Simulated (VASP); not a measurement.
A run of VASP 6.6.1 is set up as follows.

INCAR

```
ALGO = Fast
EDIFF = 1E-7
ENCUT = 520
GGA = PS
ISIF = 2
ISMEAR = 0
LASPH = True
LCHARG = True
LELF = True
LREAL = False
LVHAR = True
LWAVE = False
NELM = 80
PREC = Accurate
SIGMA = 0.02
```

The input KPOINTS:

```
k-points
0
Gamma
  15 15 6
```

POSCAR

```
LiO
1.0
    3.1226400000      0.0000000000      0.0000000000
   -1.5613200000      2.7042900000      0.0000000000
    0.0000000000      0.0000000000      7.5517800000
Li O
4 4
Direct
    0.0000000000      0.0000000000      0.0000000000
    0.0000000000      0.0000000000      0.5000000000
    0.3333300000      0.6666700000      0.2500000000
    0.6666700000      0.3333300000      0.7500000000
    0.3333300000      0.6666700000      0.6486700000
    0.6666700000      0.3333300000      0.1486700000
    0.6666700000      0.3333300000      0.3513300000
    0.3333300000      0.6666700000      0.8513300000
```

Potentials or basis: VASP PAW PBE potentials, release 64 (Li_sv, O).

Run with:

```console
$ cat potpaw_PBE.64/Li_sv/POTCAR potpaw_PBE.64/O/POTCAR > POTCAR
$ mpirun -np 1 vasp_std > vasp.out
```

Problem. What does it give for the band gap on the k mesh?

Solution. 2.12 eV, indirect (least direct gap 2.13 eV).

Problem. What does it give for the largest force?

Solution. 0.014 eV/Å.

Forces on the atoms (eV/Å):
```
Li   0.000  0.000  0.000
Li   0.000  0.000  0.000
Li   0.000  0.000  0.000
Li   0.000  0.000  0.000
O    0.000  0.000 -0.014
O    0.000  0.000 -0.014
O    0.000  0.000  0.014
O    0.000  0.000  0.014
```

Caveat: the PAW data sets were made with another functional, which shifts forces and pressure a little; an odd mesh through Γ misses points on the zone boundary, where band edges often lie. Expect the measured gap to be larger: semilocal functionals such as PBEsol lack the derivative discontinuity.

The PBEsol single point behind this (8 atoms in its input) took 8.4 min on one MPI rank of Intel Xeon Platinum 8488C (Sapphire Rapids). The host was shared, so the time is rough.
